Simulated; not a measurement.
A plane-wave DFT run (scalar-relativistic PAW potentials unless the input names others): input and command.

```yaml
crystal:
  lattice:
    - [1.59079144, 0.0, 0.0]
    - [0.0, 1.59079144, 0.0]
    - [0.0, 0.0, 1.59079144]
  atoms:
    - { symbol: Al, position: [0.0, 0.0, 0.0] }
    - { symbol: Ru, position: [0.5, 0.5, 0.5] }
basis:
  ecutwfc: 420
kpoints:
  mp_grid: { grid: [14, 14, 14] }
hamiltonian:
  xc: pbe
scf:
  occupations: { method: fermi_dirac, width: 0.15 }
  max_iter: 50
output:
  forces: true
  eigenvalues: true
  stress: true
```

```bash
dft run input.yaml --threads 1 --pin off --max-ram 3072MiB --backend cpu --events-out ev --progress --plain --runs-dir out
```

Abridged log:
```
Basis set: ecut = 420 eV, 81 PW (Γ), exchange–correlation on 24×24×24 points (8 copies of the dense FFT grid, shifted against one another)
Bands: 14, of which v1, the nominal top of the filled ones, is band 10 counted from 1 (9 counted from 0)
Symmetry: 48 space group operations
k-points: 120 of 2744
SCF iter   1: F=—  HF=-6127.798166 eV  |F-HF|=—  |Δ(HF+E_count)|=         —  Δρ=1.14e0  dr2=1.54e1  ethr=1.77e-3  ⟨swp⟩=11.7  Hψ=17180  notcnv=0  defer=1
SCF iter   2: F=—  HF=-6154.251710 eV  |F-HF|=—  |Δ(HF+E_count)|=    2.65e1  Δρ=4.48e-1  dr2=1.36e0  ethr=1.77e-3  ⟨swp⟩=7.9  Hψ=8839  notcnv=0  defer=58
SCF iter   3: F=—  HF=-6167.950472 eV  |F-HF|=—  |Δ(HF+E_count)|=    1.37e1  Δρ=8.17e-2  dr2=4.97e-2  ethr=1.77e-3  ⟨swp⟩=8.5  Hψ=8210  notcnv=0  defer=65
SCF iter   4: F=—  HF=-6168.266825 eV  |F-HF|=—  |Δ(HF+E_count)|=   3.16e-1  Δρ=1.72e-2  dr2=2.46e-3  ethr=2.62e-4  ⟨swp⟩=5.3  Hψ=5881  notcnv=0  defer=51
SCF iter   5: F=—  HF=-6168.266322 eV  |F-HF|=—  |Δ(HF+E_count)|=   5.03e-4  Δρ=1.03e-3  dr2=1.18e-5  ethr=1.29e-5  ⟨swp⟩=4.4  Hψ=3943  notcnv=0  defer=47
SCF iter   6: F=—  HF=-6168.266303 eV  |F-HF|=—  |Δ(HF+E_count)|=   1.90e-5  Δρ=1.01e-4  dr2=1.29e-7  ethr=6.19e-8  ⟨swp⟩=6.0  Hψ=5229  notcnv=0  defer=46
SCF iter   7: F=-6168.266304 eV  HF=-6168.266304 eV  |F-HF|=7.37e-11  |Δ(HF+E_count)|=   3.81e-7  Δρ=4.43e-6  dr2=1.19e-10  ethr=5.26e-10  ⟨swp⟩=25.6  Hψ=20506  notcnv=0
Error: refused after 7 iterations: one_centre_occupation = 5.56e0 (threshold 2.00e0); read on the Al atom at site 0 (counted from 0), in its partial waves of l = 2. The loop had accepted its state. The figure is how many electrons the atom's PAW partial-wave expansion lays in one spin orbital inside its sphere. Of a state that the partial waves describe, at an atom whose sphere does not reach far into another's, it is at most what a level can hold: about one, and more with the corrected tetrahedra; the threshold leaves room over one. Most likely the run has filled a ghost state, a level that t ...
```

Question: The run was meant for a cell not far from equilibrium. What is wrong with this input?

Answer: The fault is a lattice far too small (lattice vectors times 0.529). Setting it back cures it. The SCF loop closed, but the program refused the state that it reached. A reference run of the cell with lattice vectors 3.0062 0.0000 0.0000; 0.0000 3.0062 0.0000; 0.0000 0.0000 3.0062 Å and the atoms in their places converged, and the end of its own relaxation has pressure 0.00 GPa, largest force 0.000 eV/Å, no gap on the mesh.

Time: 1.6 s on 1 thread of AMD EPYC 7R13 Processor (Zen 3) (shared host), peak memory 0.29 GiB.